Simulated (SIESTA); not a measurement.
TaC under changes of volume

One of the cells (11.205 Å³/atom); the others are scaled copies at fixed shape and fractional positions:

```
CELL_PARAMETERS angstrom
0.00000 2.23772 2.23772
2.23772 0.00000 2.23772
2.23772 2.23772 0.00000
ATOMIC_POSITIONS crystal
Ta 0.00000 0.00000 0.00000
C 0.50000 0.50000 0.50000
```

```yaml
Program: SIESTA 5.4.2
Functional: PBE
Potentials_or_basis: PseudoDojo 0.4 standard (PBE files)
Basis: DZP (energy shift 0.003 Ry; two zetas on semicore shells)
Grid_cutoff: 800 Ry
Energy_shift: 0.003 Ry
k_mesh: 10 × 10 × 10
Occupations: fermi-dirac, width 0.05 eV
Spin: no spin polarisation
```

| volume (Å³/atom) | energy over the lowest point (meV/atom) | pressure (GPa) |
| --- | --- | --- |
| 10.326 | 102.10 | 35.5 |
| 10.546 | 59.89 | 26.3 |
| 10.766 | 29.50 | 18.1 |
| 11.205 | 0.67 | 3.6 |
| 11.425 | 0.00 | -2.4 |
| 11.645 | ? | ? |

What does the run at 11.645 Å³/atom give?

Energy over the lowest point 7.27 meV/atom; pressure -8.1 GPa.

Worked out: A Birch-Murnaghan fit of order 3 (a polynomial in V^(-2/3)) to the other rows has its minimum at 11.33 Å³/atom with B0 = V·E''(V) = 318 GPa and B' = 4.0. It gives 7.52 meV/atom at 11.645 Å³/atom, against the run's 7.27, and -dE/dV = -8.2 GPa, against -8.1.

Energies are extrapolated to zero smearing.

Caveats: short orbitals over semicore shells can move pressures by several GPa; the basis of atomic orbitals isn't converged, which shifts pressures, moduli and gaps.

Run times: 6 timed runs behind this (PBE single point; inputs of 2 atoms) took 72 to 83 s of wall time each (median 77 s), on one thread of Arm Neoverse V1. Launch command of the longest: `siesta < TaC.fdf > TaC.out 2>&1`. The hosts were shared with other jobs.
